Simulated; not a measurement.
# ZnCr2S4 (Kalininite): a series of runs, part 2 of 2

Runs on ZnCr2S4 (Kalininite), each read by itself: gap and moments.

DFT PBE+U, scalar-relativistic, plane waves, PAW.

### Step 3. Coarse mesh, to find the state of the open shells

The input, input.yaml:

```yaml
crystal:
  lattice:
    - [0.0, 5.0673348467, 5.0673348467]
    - [5.0673348467, 0.0, 5.0673348467]
    - [5.0673348467, 5.0673348467, 0.0]
  atoms:
    - { symbol: Zn, position: [0.0, 0.0, 0.0] }
    - { symbol: Zn, position: [0.25, 0.25, 0.25] }
    - { symbol: Cr, position: [0.625, 0.625, 0.625], spin: 3.0 }
    - { symbol: Cr, position: [0.125, 0.625, 0.625], spin: 3.0 }
    - { symbol: Cr, position: [0.625, 0.625, 0.125], spin: -3.0 }
    - { symbol: Cr, position: [0.625, 0.125, 0.625], spin: -3.0 }
    - { symbol: S, position: [0.3846098692, 0.3846098692, 0.3846098692] }
    - { symbol: S, position: [0.4038296076, 0.8653901308, 0.8653901308] }
    - { symbol: S, position: [0.3846098692, 0.3846098692, 0.8461703924] }
    - { symbol: S, position: [0.8653901308, 0.4038296076, 0.8653901308] }
    - { symbol: S, position: [0.8461703924, 0.3846098692, 0.3846098692] }
    - { symbol: S, position: [0.8653901308, 0.8653901308, 0.8653901308] }
    - { symbol: S, position: [0.3846098692, 0.8461703924, 0.3846098692] }
    - { symbol: S, position: [0.8653901308, 0.8653901308, 0.4038296076] }
basis:
  ecutwfc: 420
  ecutrho_ratio: 4
kpoints:
  mp_grid: { grid: [3, 3, 3] }
hamiltonian:
  xc: pbe
  hubbard: { sites: [{ species: Cr, l: d, u_eff: 3.7 }] }
scf:
  occupations: { method: gaussian, width: 0.05 }
output:
  forces: true
  stress: true
  eigenvalues: true
  populations: true
  hubbard: { sites: [{ species: Cr, l: d }] }
magnetization:
  spin_polarized: true
```

On the command line:

```
> dft run input.yaml --threads 8 --pin off --max-ram 22528MiB --backend cpu --events-out ev --progress --plain --runs-dir out
```

Standard output:

```text
Warning: RAYON_NUM_THREADS=8 ignored (pool sized by the plan → 8); use --threads N
Zn: projections on atomic orbitals take those of the free atom [Ar] 3d10 4s2, of charge +0.00 (hamiltonian.pseudopotentials.projection_atoms); the dataset's partial waves leave at most 6.8e-7 of an orbital's norm unspanned inside its sphere
Cr: projections on atomic orbitals take those of the free atom [Ne] 3s2 3p6 3d5 4s1, of charge +0.00 (hamiltonian.pseudopotentials.projection_atoms); the dataset's partial waves leave at most 7.0e-7 of an orbital's norm unspanned inside its sphere
S: projections on atomic orbitals take those of the free atom [Ne] 3s2 3p4, of charge +0.00 (hamiltonian.pseudopotentials.projection_atoms); the dataset's partial waves leave at most 1.6e-7 of an orbital's norm unspanned inside its sphere
Engine: dft, aarch64-unknown-linux-gnu
Pseudopotentials: kind: paw
Pseudopotential: Zn, paw, valence charge 12, recommended cutoff 420 eV (normal), Zn.paw
Pseudopotential: Cr, paw, valence charge 14, recommended cutoff 420 eV (normal), Cr.paw
Pseudopotential: S, paw, valence charge 6, recommended cutoff 420 eV (normal), S.paw
Functional definition: PBE
  parameter kappa = 0.804
  parameter beta = 0.06672455060314922
  exchange = pbe_x(kappa = kappa, mu = beta*pi^2/3)
  correlation = pbe_c(beta = beta)
Crystal: 14 atoms, lattice volume = 260.237 Å³
Basis set: ecut = 420 eV, 5029 PW (Γ), exchange–correlation on 96×96×96 points (8 copies of the dense FFT grid, shifted against one another)
Bands: 84, of which v1, the nominal top of the filled ones, is band 64 counted from 1 (63 counted from 0)
Symmetry: 8 space group operations
Space group: Imma (ITA 74), of the structure as read, at distance tolerance 6.4e-5 Å
Magnetic group: BNS 141.555 (UNI 1215), of the structure as read, at distance tolerance 6.4e-5 Å
k-points: 8 of 27
Non-local potential: Zn, projectors of the file, l = 0: 2, l = 1: 2, l = 2: 3, l = 3: 1
Non-local potential: Cr, projectors of the file, l = 0: 3, l = 1: 2, l = 2: 3, l = 3: 1
Non-local potential: S, projectors of the file, l = 0: 2, l = 1: 2, l = 2: 2
PAW form: soft (Blöchl's): semilocal exchange-correlation on the pseudo side does not see the compensation charge
PAW one-centre angular grid: Zn, 590 points (default); XC on 64 Gauss nodes
PAW one-centre angular grid: Cr, 590 points (default); XC on 64 Gauss nodes
PAW one-centre angular grid: S, 110 points (default); XC on 64 Gauss nodes
Initial density: superposition of atomic densities (chi_scale 0.1, normalization cell, long waves kept (reshape's long-wave potential 0.01 eV rms))
Starting moments: Σ|m| = 12 μB on 4 of 14 sites
Starting magnetic order: altermagnet, d-wave, planar spin-momentum locking; spin-degenerate planes through Γ normal to [1 -1 1], [1 1 -1] of the run's lattice
Initial wavefunctions: pseudopotential atomic-orbital guess
Functional: x = pbe(κ = 0.804, μ = 0.2195149727645171), c = pbe(β = 0.06672455060314922)
SCF iter   1: F=—  HF=-27364.396298 eV  |F-HF|=—  |Δ(HF+E_count)|=         —  Δρ=3.05e-2 (↑3.05e-2 ↓3.05e-2)  dr2=5.56e0  dr2_m=8.66e-1  M=0.000 μB ∫|m|=14.617 μB  β_m=1.00  ethr=3.10e-3  ⟨swp⟩=5.8  Hψ=4995  notcnv=0  defer=19
preconditioner: auto → Resta (q_TF=auto, 2.424 Å⁻¹)  ε∞=7.3  [insulator: Δε(μ)=0.862 eV  Ē_g=8.957 eV  σ=0.050 eV  W_gap=1.00  n_scr=58 (ndim 8)  ℏωp=22.6 eV  f_vac=0.000  D(μ)=0.00/eV (n_scr^D=0)  ε∞_Penn≈7.3]
spin=Collinear: Resta preconditioning applied to the charge; magnetization (m = ρ↑ − ρ↓) channel mixes plain (no charge-response kernel on spin).
SCF iter   2: F=—  HF=-27366.446197 eV  |F-HF|=—  |Δ(HF+E_count)|=    2.05e0  Δρ=1.48e-2 (↑1.48e-2 ↓1.48e-2)  dr2=2.09e0  dr2_m=4.87e-2  M=0.000 μB ∫|m|=15.409 μB  β_m=1.00  ethr=3.10e-3  ⟨swp⟩=2.0  Hψ=2484  notcnv=0  defer=252
SCF iter   3: F=—  HF=-27366.814058 eV  |F-HF|=—  |Δ(HF+E_count)|=   3.68e-1  Δρ=7.09e-3 (↑7.09e-3 ↓7.09e-3)  dr2=5.34e-1  dr2_m=3.75e-3  M=0.000 μB ∫|m|=15.536 μB  β_m=1.00  ethr=1.64e-3  ⟨swp⟩=2.0  Hψ=1630  notcnv=0  defer=252
SCF iter   4: F=—  HF=-27367.136763 eV  |F-HF|=—  |Δ(HF+E_count)|=   3.23e-1  Δρ=2.15e-3 (↑2.15e-3 ↓2.15e-3)  dr2=4.40e-2  dr2_m=1.14e-3  M=0.000 μB ∫|m|=15.447 μB  β_m=0.30  ethr=4.17e-4  ⟨swp⟩=2.0  Hψ=1738  notcnv=0  defer=252
SCF iter   5: F=—  HF=-27367.387722 eV  |F-HF|=—  |Δ(HF+E_count)|=   2.51e-1  Δρ=1.36e-3 (↑1.36e-3 ↓1.36e-3)  dr2=1.07e-2  dr2_m=2.14e-3  M=0.000 μB ∫|m|=15.349 μB  β_m=0.30  ethr=3.44e-5  ⟨swp⟩=2.2  Hψ=1714  notcnv=0  defer=252
SCF iter   6: F=—  HF=-27367.527842 eV  |F-HF|=—  |Δ(HF+E_count)|=   1.40e-1  Δρ=1.31e-3 (↑1.31e-3 ↓1.31e-3)  dr2=2.36e-3  dr2_m=3.49e-3  M=0.000 μB ∫|m|=15.252 μB  β_m=0.30  ethr=8.39e-6  ⟨swp⟩=2.0  Hψ=1944  notcnv=0  defer=252
SCF iter   7: F=—  HF=-27367.605825 eV  |F-HF|=—  |Δ(HF+E_count)|=   7.80e-2  Δρ=1.48e-3 (↑1.48e-3 ↓1.48e-3)  dr2=1.08e-3  dr2_m=5.02e-3  M=0.000 μB ∫|m|=15.160 μB  β_m=0.30  ethr=1.85e-6  ⟨swp⟩=2.0  Hψ=1974  notcnv=0  defer=252
SCF iter   8: F=—  HF=-27367.649907 eV  |F-HF|=—  |Δ(HF+E_count)|=   4.41e-2  Δρ=1.50e-3 (↑1.50e-3 ↓1.50e-3)  dr2=9.06e-4  dr2_m=5.19e-3  M=0.000 μB ∫|m|=15.084 μB  β_m=0.30  ethr=8.47e-7  ⟨swp⟩=2.0  Hψ=1946  notcnv=0  defer=252
SCF iter   9: F=—  HF=-27367.675931 eV  |F-HF|=—  |Δ(HF+E_count)|=   2.60e-2  Δρ=1.49e-3 (↑1.49e-3 ↓1.49e-3)  dr2=1.37e-3  dr2_m=5.10e-3  M=0.000 μB ∫|m|=15.015 μB  β_m=0.30  ethr=7.08e-7  ⟨swp⟩=2.1  Hψ=1806  notcnv=0  defer=252
SCF iter  10: F=—  HF=-27367.693068 eV  |F-HF|=—  |Δ(HF+E_count)|=   1.71e-2  Δρ=1.75e-3 (↑1.75e-3 ↓1.75e-3)  dr2=9.16e-3  dr2_m=5.90e-3  M=0.000 μB ∫|m|=14.939 μB  β_m=0.30  ethr=7.08e-7  ⟨swp⟩=2.0  Hψ=1764  notcnv=0  defer=252
[... 3 lines left out ...]
SCF iter  14: F=—  HF=-27367.715514 eV  |F-HF|=—  |Δ(HF+E_count)|=   2.84e-3  Δρ=8.66e-4 (↑8.66e-4 ↓8.66e-4)  dr2=3.19e-6  dr2_m=1.79e-3  M=0.000 μB ∫|m|=14.790 μB  β_m=0.30  ethr=6.04e-9  ⟨swp⟩=3.0  Hψ=2662  notcnv=0  defer=252
SCF iter  15: F=—  HF=-27367.717515 eV  |F-HF|=—  |Δ(HF+E_count)|=   2.00e-3  Δρ=7.76e-4 (↑7.76e-4 ↓7.76e-4)  dr2=2.34e-6  dr2_m=1.44e-3  M=0.000 μB ∫|m|=14.761 μB  β_m=0.30  ethr=2.49e-9  ⟨swp⟩=3.0  Hψ=2828  notcnv=0  defer=252
Mixer restart at iter 15: flushing history
spin-set hold released at iteration 15 (site moments' squared step at or under half its running peak, from the soft ceiling on): the magnetisation degrees of freedom join the quasi-Newton model from the next iteration; the mixer history was flushed
SCF iter  16: F=—  HF=-27367.718954 eV  |F-HF|=—  |Δ(HF+E_count)|=   1.44e-3  Δρ=7.23e-4 (↑7.23e-4 ↓7.23e-4)  dr2=9.00e-5  dr2_m=1.23e-3  M=0.000 μB ∫|m|=14.734 μB  β_m=0.46  ethr=1.83e-9  ⟨swp⟩=3.0  Hψ=2816  notcnv=0  defer=252
SCF iter  17: F=—  HF=-27367.721939 eV  |F-HF|=—  |Δ(HF+E_count)|=   2.98e-3  Δρ=3.57e-4 (↑3.57e-4 ↓3.57e-4)  dr2=3.38e-4  dr2_m=2.24e-4  M=0.000 μB ∫|m|=14.661 μB  β_m=0.59  ethr=1.83e-9  ⟨swp⟩=4.6  Hψ=3484  notcnv=0  defer=252
SCF iter  18: F=—  HF=-27367.722771 eV  |F-HF|=—  |Δ(HF+E_count)|=   8.33e-4  Δρ=7.87e-5 (↑7.87e-5 ↓7.87e-5)  dr2=9.66e-6  dr2_m=1.24e-5  M=0.000 μB ∫|m|=14.576 μB  β_m=0.78  ethr=1.83e-9  ⟨swp⟩=3.8  Hψ=3106  notcnv=0  defer=252
SCF iter  19: F=—  HF=-27367.722802 eV  |F-HF|=—  |Δ(HF+E_count)|=   3.03e-5  Δρ=3.53e-5 (↑3.53e-5 ↓3.53e-5)  dr2=1.38e-5  dr2_m=3.90e-7  M=0.000 μB ∫|m|=14.573 μB  β_m=0.82  ethr=1.83e-9  ⟨swp⟩=3.0  Hψ=2198  notcnv=0  defer=252
SCF iter  20: F=—  HF=-27367.722802 eV  |F-HF|=—  |Δ(HF+E_count)|=   7.39e-8  Δρ=2.03e-5 (↑2.03e-5 ↓2.03e-5)  dr2=2.97e-6  dr2_m=1.24e-7  M=0.000 μB ∫|m|=14.573 μB  β_m=0.63  ethr=1.83e-9  ⟨swp⟩=2.0  Hψ=1772  notcnv=0  defer=252
SCF iter  21: F=—  HF=-27367.722801 eV  |F-HF|=—  |Δ(HF+E_count)|=   1.06e-6  Δρ=3.35e-6 (↑3.35e-6 ↓3.34e-6)  dr2=1.32e-7  dr2_m=8.71e-9  M=0.000 μB ∫|m|=14.573 μB  β_m=0.67  ethr=1.83e-9  ⟨swp⟩=2.0  Hψ=1718  notcnv=0  defer=252
SCF iter  22: F=-27367.722801 eV  HF=-27367.722801 eV  |F-HF|=1.70e-9  |Δ(HF+E_count)|=   5.33e-9  Δρ=8.79e-7 (↑8.79e-7 ↓8.78e-7)  dr2=4.96e-9  dr2_m=8.78e-10  M=0.000 μB ∫|m|=14.573 μB  ethr=7.81e-11  ⟨swp⟩=10.9  Hψ=6354  notcnv=0
SCF 1 converged in 22 iterations: F = -27367.722801 eV  dr2 = 4.96e-9
WARN: an SCF from ferromagnetic starting moments (0.00, 0.00, -3.14, -3.14, -3.14, -3.14, 0.00, 0.00, 0.00, 0.00, 0.00, 0.00, 0.00, 0.00 Bohr magnetons, atom by atom) was not made, by what the run has read of turns of its moments that order reads lower: the deck asks for what bars it, or types moments that do (magnetization.spin_polarized, in the input reference, names some of the keys), or the run goes by scf.lower_state_search: light, the default, which as a rule tries one only behind a close that has lost an order of both signs, or on which an open d or half-filled 4f shell of a PAW file has lost a moment that was set nearer to Hund's than to what is left; or, under a Hubbard U, one that names an f shell that the input leaves bare beside given moments, or a larger moment for a shell of low spin that is given one. standard, with a start from the atoms, tries one behind each close (in a relaxation, ahead of its steps or at their end). To set out from that order, type those moments (crystal.atoms[].spin; where shells were raised to Hund's moment, beside crystal.symmetry.detect: false) under scf.lower_state_search: light. The bands of the close that named these starting moments, or of the one ahead of a search that led to it (under cold or Methfessel-Paxton smearing those of the Gaussian ahead of it) read a cost of -94.62 meV for the turn to them, carried on from a small turn (-94.62 by the pairs of d shells alone)
SCF converged after 22 iterations
Magnetization: 0.0000 μB (64.0000 up, 64.0000 down)
Absolute magnetization: 14.5798 μB (∫|ρ↑−ρ↓|, with the PAW one-centre terms)
Spin contamination: 6.5448 ħ² per cell (⟨S²⟩ above its minimum at these occupations)
Per-site moments (μB) at R_I (Å): [(6.667161623603233e-10, 0.9747002587147928), (6.667166394150099e-10, 0.9747002587147928), (2.933193374225684, 1.0065680036184919), (2.9331933742256835, 1.0065680036184919), (-2.9331933834710986, 1.0065680036184919), (-2.9331933834710946, 1.0065680036184919), (0.04718495985762004, 0.9747002587147928), (0.047184959857619974, 0.9747002587147928), (-0.04718495987606852, 0.9747002587147928), (-0.04718495987606866, 0.9747002587147928), (0.047184959857619904, 0.9747002587147928), (0.04718495985761996, 0.9747002587147928), (-0.04718495987606874, 0.9747002587147928), (-0.04718495987606879, 0.9747002587147928)]
Free energy (F): -27367.722801 eV
Harris-Foulkes:  -27367.722801 eV  (|F-HF|=1.70e-9)
Internal energy: -27367.722801 eV  (E = F + TS)
E sigma→0 (E₀):  -27367.722801 eV
Fermi energy:    8.067377 eV
--- Per-component energies (eV) ---
  E_band       = -1112.813818
  E_kinetic    = 2477.527752
  E_local      = -12855.318799  (includes V_loc(G=0)·N_el)
  E_nonlocal   = 1780.491399
  E_hartree    = 5405.299887
  E_xc         = -1605.011873
  E_vxc        = -1509.124113  (∫ρ·V_xc dr)
  E_hubbard    = 7.848214  (on-site DFT+U / exact-exchange correction)
  E_vhub       = -18.593726  (the Hubbard potential's part of the band-sum identity)
  E_paw        = -13245.910914  (= ΣΔE_a)
  E_vpaw       = -1798.400963  (= ΣTr[D̂ρ^β])
  E_aug_tail   = 0.000804  (compensation charges beyond the density's cutoff)
  E_ewald      = -9332.649272
  E_smearing   = -0.000000  (= −TS)
  E_closure    = 0.000000  (closes the sum)
  Σ components = -27367.722801   (vs F -27367.722801, Δ=0.00e0)
--- Forces (eV/Å), atoms counted from 1 ---
  atom   1  Zn     0.00000000     0.00000000    -0.00000000
  atom   2  Zn    -0.00000000    -0.00000000    -0.00000000
  atom   3  Cr     0.00000000     0.00000000     0.00000000
  atom   4  Cr     0.00000000     0.00000000     0.00000000
  atom   5  Cr     0.00000000     0.00000000     0.00000000
  atom   6  Cr     0.00000000     0.00000000     0.00000000
  atom   7  S     -0.07302187    -0.04006974    -0.04006974
  atom   8  S      0.07302187    -0.04006974    -0.04006974
  atom   9  S      0.07302186     0.04006975    -0.04006975
  atom  10  S     -0.07302186     0.04006975    -0.04006975
  atom  11  S     -0.07302187     0.04006974     0.04006974
  atom  12  S      0.07302187     0.04006974     0.04006974
  atom  13  S      0.07302186    -0.04006975     0.04006975
  atom  14  S     -0.07302186    -0.04006975     0.04006975
  max |Σ_I F_I| component: 6.94e-18 eV/Å
--- Stress (GPa, compression-positive) ---
        0.102727      -0.000000      -0.000000
        0.000000      -0.129500      -0.000000
       -0.000000      -0.000000      -0.129500
  P = ⅓ Tr σ = -0.0521 GPa (-0.521 kbar)
--- Band table (eV; the first three rows and the last of 16) ---
  k-point 0 ↑: bands = ["-65.2313", "-65.2305", "-62.0111", "-62.0104", "-36.6017", "-36.5936", "-36.5572", "-36.5554", "-36.5537", "-36.5472", "-33.4302", "-33.4153", "-33.4079", "-33.4054", "-33.3652", "-33.3619", "-5.9693", "-4.7041", "-4.4246", "-4.3952", "-4.3691", "-4.2693", "-4.2632", "-4.2517", "1.0560", "1.1765", "1.1806", "1.1896", "1.2119", "1.2145", "1.2364", "1.2378", "1.2390", "1.3061", "1.3080", "1.9578", "2.1335", "2.1763", "2.3389", "3.6834", "3.6851", "3.9126", "4.0803", "4.2454", "4.5335", "4.6344", "4.7811", "5.1385", "5.1549", "5.2831", "5.2901", "5.2959", "5.2990", "5.3061", "5.9588", "6.0017", "6.0217", "6.0291", "6.0311", "6.0704", "6.2014", "7.4493", "7.4514", "7.4561", "9.5786", "9.5809", "9.6283", "9.8120", "9.8650", "10.4083", "10.8444", "11.2619", "11.3141", "11.4614", "11.4966", "11.5133", "11.5752", "11.6073", "11.8077", "11.8486", "12.0502", "12.1986", "12.2418", "13.1529"]
  k-point 1 ↑: bands = ["-65.2314", "-65.2308", "-62.0111", "-62.0106", "-36.6015", "-36.5935", "-36.5571", "-36.5554", "-36.5537", "-36.5472", "-33.4263", "-33.4189", "-33.4073", "-33.4061", "-33.3644", "-33.3628", "-5.7148", "-4.9634", "-4.4896", "-4.4178", "-4.3983", "-4.3160", "-4.2874", "-4.2571", "0.9767", "1.0951", "1.1632", "1.1720", "1.1956", "1.1972", "1.2418", "1.2430", "1.2975", "1.2995", "1.7072", "2.2990", "2.5361", "2.7556", "2.9622", "3.6059", "3.7051", "3.7731", "3.8636", "4.0464", "4.2161", "4.5947", "4.7316", "4.7875", "4.9677", "5.0541", "5.1245", "5.1698", "5.3027", "5.3763", "5.7149", "5.7502", "5.8603", "5.8892", "6.1624", "6.2755", "6.3604", "6.4504", "7.1679", "7.2045", "9.0637", "9.3623", "9.4102", "9.6025", "10.2504", "10.9265", "11.1221", "11.2080", "11.3012", "11.3425", "11.3734", "11.4587", "11.4723", "11.6511", "11.9672", "12.6345", "12.6885", "12.8454", "13.0886", "13.7337"]
  k-point 2 ↑: bands = ["-65.2317", "-65.2311", "-62.0107", "-62.0099", "-36.6014", "-36.5934", "-36.5571", "-36.5553", "-36.5537", "-36.5472", "-33.4304", "-33.4154", "-33.4080", "-33.4055", "-33.3652", "-33.3620", "-5.6191", "-4.9095", "-4.5544", "-4.5388", "-4.4906", "-4.4471", "-4.1863", "-4.1701", "0.9877", "1.0545", "1.1467", "1.1601", "1.1896", "1.2070", "1.2370", "1.2456", "1.2925", "1.2934", "1.9825", "2.2926", "2.8844", "2.9708", "3.0122", "3.4776", "3.4790", "3.8768", "4.0951", "4.3187", "4.3618", "4.3769", "4.5115", "4.7033", "4.7931", "4.8738", "4.9645", "4.9655", "5.2156", "5.3282", "5.7299", "5.8688", "5.9093", "5.9805", "6.0355", "6.2326", "6.2752", "6.3695", "6.9928", "7.1164", "8.6798", "8.8509", "9.7056", "9.7723", "10.2742", "10.7045", "10.7881", "11.2760", "11.3172", "11.4768", "11.5175", "11.6484", "11.7723", "11.8645", "12.1125", "12.5860", "13.1147", "13.3149", "13.7184", "13.7254"]
  k-point 7 ↓: bands = ["-65.2317", "-65.2311", "-62.0108", "-62.0104", "-36.6014", "-36.5934", "-36.5571", "-36.5553", "-36.5537", "-36.5472", "-33.4265", "-33.4189", "-33.4073", "-33.4061", "-33.3645", "-33.3629", "-5.3947", "-5.1084", "-4.8153", "-4.4935", "-4.4562", "-4.2569", "-4.2309", "-4.2187", "0.9548", "1.0538", "1.1376", "1.1595", "1.1836", "1.2224", "1.2606", "1.2637", "1.2766", "1.2828", "2.2926", "2.6083", "2.6120", "3.1265", "3.4056", "3.5718", "3.6181", "3.6405", "3.9093", "4.0247", "4.1943", "4.3065", "4.5050", "4.7186", "4.8010", "5.0373", "5.1292", "5.1919", "5.2282", "5.2324", "5.3214", "5.5866", "5.7780", "5.7808", "6.0729", "6.1509", "6.3656", "6.6829", "6.7619", "6.7661", "8.9238", "9.0576", "9.1351", "9.6765", "10.4965", "10.7353", "10.9220", "11.1919", "11.2182", "11.3050", "11.4133", "11.4746", "11.5097", "11.7079", "12.9646", "13.0167", "13.7399", "14.0739", "14.3479", "14.3708"]
Occupation matrices written to <dir>
--- Löwdin populations: 14 sites ---
  site symbol       q [e]    m [muB]
     0     Zn     10.7240     0.0000
     1     Zn     10.7240     0.0000
     2     Cr     13.1664     3.3278
     3     Cr     13.1664     3.3278
     4     Cr     13.1664    -3.3278
     5     Cr     13.1664    -3.3278
     6      S      6.6202     0.0724
     7      S      6.6202     0.0724
     8      S      6.6202    -0.0724
     9      S      6.6202    -0.0724
    10      S      6.6202     0.0724
    11      S      6.6202     0.0724
    12      S      6.6202    -0.0724
    13      S      6.6202    -0.0724
  spilling = 0.007227 (of n_electrons = 128.000000)
--- Occupation matrices: 4 shells (run DFT+U table (all-electron-ortho-atomic); ε = 3.68e-3) ---
  Cr2 d_3D: site group D3d (-3m)
  Cr2 d_3D up     Tr n = 3.9667  λ = 0.490 0.512 0.987 0.989 0.989  [z2 0.75 (Eg 1.00) Eg(1.00) | x2-y2 0.75 (Eg 1.00) Eg(1.00) | 3× xz 0.33 (T2g 1.00) Eg(0.67)]
  Cr2 d_3D dn     Tr n = 0.6671  λ = 0.048 0.049 0.053 0.253 0.264  [2× xz 0.48 (T2g 1.00) Eg(0.55) | yz 0.92 (T2g 1.00) Eg(0.90) | x2-y2 0.75 (Eg 1.00) Eg(1.00) | z2 0.75 (Eg 1.00) Eg(1.00)]
  Cr3 d_3D: site group D3d (-3m)
  Cr3 d_3D up     Tr n = 3.9667  λ = 0.490 0.512 0.987 0.989 0.989  [z2 0.75 (Eg 1.00) Eg(1.00) | x2-y2 0.75 (Eg 1.00) Eg(1.00) | 3× xz 0.33 (T2g 1.00) Eg(0.67)]
  Cr3 d_3D dn     Tr n = 0.6671  λ = 0.048 0.049 0.053 0.253 0.264  [2× xz 0.48 (T2g 1.00) Eg(0.55) | yz 0.92 (T2g 1.00) Eg(0.90) | x2-y2 0.75 (Eg 1.00) Eg(1.00) | z2 0.75 (Eg 1.00) Eg(1.00)]
  Cr4 d_3D: site group D3d (-3m)
  Cr4 d_3D up     Tr n = 0.6671  λ = 0.048 0.049 0.053 0.253 0.264  [2× xz 0.48 (T2g 1.00) Eg(0.55) | yz 0.92 (T2g 1.00) Eg(0.90) | x2-y2 0.75 (Eg 1.00) Eg(1.00) | z2 0.75 (Eg 1.00) Eg(1.00)]
  Cr4 d_3D dn     Tr n = 3.9667  λ = 0.490 0.512 0.987 0.989 0.989  [z2 0.75 (Eg 1.00) Eg(1.00) | x2-y2 0.75 (Eg 1.00) Eg(1.00) | 3× xz 0.33 (T2g 1.00) Eg(0.67)]
  Cr5 d_3D: site group D3d (-3m)
  Cr5 d_3D up     Tr n = 0.6671  λ = 0.048 0.049 0.053 0.253 0.264  [2× xz 0.48 (T2g 1.00) Eg(0.55) | yz 0.92 (T2g 1.00) Eg(0.90) | x2-y2 0.75 (Eg 1.00) Eg(1.00) | z2 0.75 (Eg 1.00) Eg(1.00)]
  Cr5 d_3D dn     Tr n = 3.9667  λ = 0.490 0.512 0.987 0.989 0.989  [z2 0.75 (Eg 1.00) Eg(1.00) | x2-y2 0.75 (Eg 1.00) Eg(1.00) | 3× xz 0.33 (T2g 1.00) Eg(0.67)]
  Tr n, λ and their labels are of the run-group-symmetrised matrices; stabiliser: 16 of 96 elements of G0×{1,Θ} (closed), max defect 3.0e-8 at τ = 7.8e-4
```

Caution: the run may have ended on a state that is not the lowest.

Wall time 9.7 s (8 threads of Arm Neoverse V1, shared host); peak memory 1.4 GiB.

### Step 4. Results

What follows sums up all 2 parts.

| step | level | volume (Å³/atom) | pressure (GPa) | gap on the mesh (eV) | largest spin moment (μB) | time |
| --- | --- | --- | --- | --- | --- | --- |
| 2 | PBE+U, scalar-relativistic | 18.588 | 0.0 | 1.16 | 2.96 | 8.3 s |
| 3 | PBE+U, scalar-relativistic | 18.588 | -0.1 | 1.22 | 2.93 | 9.7 s |

Each row holds for the state that its run reached, which need not be the ground state, so the rows aren't joined into a trend here.
